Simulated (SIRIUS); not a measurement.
**GeSe under changes of volume**

One of the cells (22.151 Å³/atom); the others are scaled copies at fixed shape and fractional positions:

```xyz
2
Lattice="0.0000 2.8085 2.8085 2.8085 0.0000 2.8085 2.8085 2.8085 0.0000" Properties=species:S:1:pos:R:3 pbc="T T T"
Se    2.8085    2.8085    2.8085
Ge    0.0000    0.0000    0.0000
```

Measurements of this composition are mostly on another form, of space group No. 62.

| Property | Result |
| --- | --- |
| Program | SIRIUS 7.12.0 |
| Functional | LDA |
| Potentials or basis | all-electron FP-LAPW |
| Cutoff | 167 eV |
| Basis | apw+lo standard |
| k mesh | 8 × 8 × 8 |
| Occupations | fermi-dirac, width 0.05 eV |
| Spin | no spin polarisation |

```tsv
volume (Å³/atom)	energy over the lowest point (meV/atom)	gap on the mesh (eV)
20.822	0.00	0.37
21.265	?	?
21.708	5.18	0.23
22.151	13.04	0.16
22.594	23.90	0.10
23.037	37.82	0.04
23.481	54.14	0.02
```

Task: What does the run at 21.265 Å³/atom give?

Result: Energy over the lowest point 0.84 meV/atom; gap on the mesh 0.30 eV.

Worked out: A Birch-Murnaghan fit of order 3 (a polynomial in V^(-2/3)) to the other rows has its minimum at 20.96 Å³/atom with B0 = V·E''(V) = 68 GPa and B' = 3.3. It gives 0.72 meV/atom at 21.265 Å³/atom, against the run's 0.84.

Energies are extrapolated to zero smearing.

A mesh can miss the band edges. Spin-orbit coupling on Ge, Se is left out.

Run times: 7 timed runs behind this (LDA equation of state; inputs of 2 atoms) needed 36 to 39 s of wall time each (median 38 s), on one thread of Arm Neoverse V2. The hosts were shared with other jobs.
